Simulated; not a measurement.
## ZnS with nitrogen replacing S: field gradients at two levels of theory

Cell: a supercell of ZnS (space group P6_3mc) built from a structure deposited in the COD, with the ions relaxed around the defect (PBE).

Space group Cm (No. 8); a = 6.6211, b = 11.4681, c = 12.5200 Å.

```
site  Wyckoff  site symmetry       x       y       z
 Zn1       2a              m  0.0002  0.0000  0.9714
 Zn2       4b              1  0.9999  0.3333  0.9959
 Zn4       2a              m  0.9987  0.0000  0.4991
 Zn5       4b              1  0.9988  0.3334  0.5056
 Zn7       4b              1  0.8566  0.1428  0.7623
 Zn8       2a              m  0.2853  0.0000  0.7625
Zn10       2a              m  0.1661  0.5000  0.2465
Zn11       4b              1  0.6661  0.3333  0.2466
   N       2a              m  0.9996  0.0000  0.8131
 S14       4b              1  0.9993  0.3333  0.8096
 S16       2a              m  0.9994  0.0000  0.3115
 S17       4b              1  0.9994  0.3333  0.3140
 S19       4b              1  0.8343  0.1646  0.5678
 S20       2a              m  0.3277  0.0000  0.5678
 S22       2a              m  0.1724  0.5000  0.0580
 S23       4b              1  0.6636  0.3362  0.0581
```

One atom of each set is listed; the run and its k-mesh use a cell of 24 atoms with edges of 6.62, 6.62, 12.52 Å.

First run. Level of theory: DFT, PBE, plane waves and PAW, scalar-relativistic, collinear spin, 420 eV cutoff, Γ-centred 3×3×2 k-points, Fermi–Dirac smearing 0.01 eV. Start moments as typed (μB): 1 on each N, none on the rest.

```json
{"site": "Zn1", "V_zz (10²¹ V/m²)": "-7.10", "η": "0.01", "m (μB)": "0.00"}
{"site": "Zn5", "V_zz (10²¹ V/m²)": "1.21", "η": "0.02", "m (μB)": "0.00"}
{"site": "Zn7", "V_zz (10²¹ V/m²)": "-6.68", "η": "0.04", "m (μB)": "0.00"}
{"site": "Zn8", "V_zz (10²¹ V/m²)": "-6.62", "η": "0.05", "m (μB)": "0.00"}
{"site": "Zn10", "V_zz (10²¹ V/m²)": "-0.47", "η": "0.38", "m (μB)": "0.00"}
{"site": "Zn11", "V_zz (10²¹ V/m²)": "-0.45", "η": "0.36", "m (μB)": "0.00"}
{"site": "N", "V_zz (10²¹ V/m²)": "-0.49", "η": "0.07", "m (μB)": "0.00"}
{"site": "S14", "V_zz (10²¹ V/m²)": "-1.62", "η": "0.01", "m (μB)": "0.00"}
{"site": "S16", "V_zz (10²¹ V/m²)": "0.49", "η": "0.00", "m (μB)": "0.00"}
{"site": "S17", "V_zz (10²¹ V/m²)": "0.70", "η": "0.01", "m (μB)": "0.00"}
{"site": "S19", "V_zz (10²¹ V/m²)": "-1.14", "η": "0.30", "m (μB)": "0.00"}
{"site": "S20", "V_zz (10²¹ V/m²)": "-1.14", "η": "0.29", "m (μB)": "0.00"}
{"site": "S22", "V_zz (10²¹ V/m²)": "1.47", "η": "0.82", "m (μB)": "0.00"}
{"site": "S23", "V_zz (10²¹ V/m²)": "1.44", "η": "0.82", "m (μB)": "0.00"}
```

Second run. The same atoms and settings, except that the functional is r2SCAN and the cutoff is 500 eV.

(1) What does the second run give?

## Answers

(1) 

```
site   V_zz     η  change of V_zz  m (μB)
 Zn1  -7.13  0.01           -0.03    0.01
 Zn5   1.25  0.02           +0.04    0.00
 Zn7  -6.76  0.04           -0.08    0.00
 Zn8  -6.71  0.06           -0.09    0.00
Zn10  -0.44  0.38           +0.03    0.00
Zn11  -0.42  0.35           +0.03    0.00
   N  -0.45  0.05           +0.04    0.05
 S14  -1.64  0.01           -0.02    0.02
 S16   0.63  0.01           +0.14    0.01
 S17   0.80  0.02           +0.10    0.01
 S19  -1.02  0.47           +0.12    0.01
 S20  -1.01  0.46           +0.13    0.01
 S22   1.52  0.77           +0.05    0.01
 S23   1.51  0.77           +0.07    0.01
```

The largest change of V_zz is on S16, from 0.49 to 0.63. In per cent, |V_zz| changes by 0 to +1 on Zn (all sites that start above 2). Where |V_zz| stays above 0.1, η moves most on S20, from 0.29 to 0.46. The table leaves out 2 of the 16 sites, with |V_zz| up to 0.96; their tensors move by 0.04 at most along any direction. The statements above cover all sites. The absolute magnetisation of the cell goes from 0.0 to 0.3 μB.

The defect repeats with the cell of 24 atoms, so it feels its images: sites between two images don't show the values beside a lone defect, and zeros or small values of η there can come from the images' arrangement. S and Zn carry a gradient in the pure host already, so the values there aren't the defect's effect alone. The defect cell has no gap above 0.1 eV on its mesh, so the values can hang on the smearing and the k-mesh.
For the first run: The centre was started off its lattice site, so that it could distort. The start moments die out, and the run ends without spin.
For the second run: The program didn't check the stability of this electronic state in full, so a lower one may lie near. With these PAW files V_zz is typically within 2 to 3 % of all-electron values, but misses above 10 % occur on Zn. The run lost most of its start moments on N; a state with other moments may lie lower.

Time and hardware: of two timed runs behind this (inputs of 24 atoms), the shorter took 3.9 min of wall time and the longer 5.3 min, on 4 threads of Arm Neoverse V1. Launch command: `dft run input.yaml --threads 4 --pin off --max-ram 8192MiB --backend cpu --events-out ev --progress --plain --runs-dir out`. The machines were shared, so the times are rough. The program was a development build.
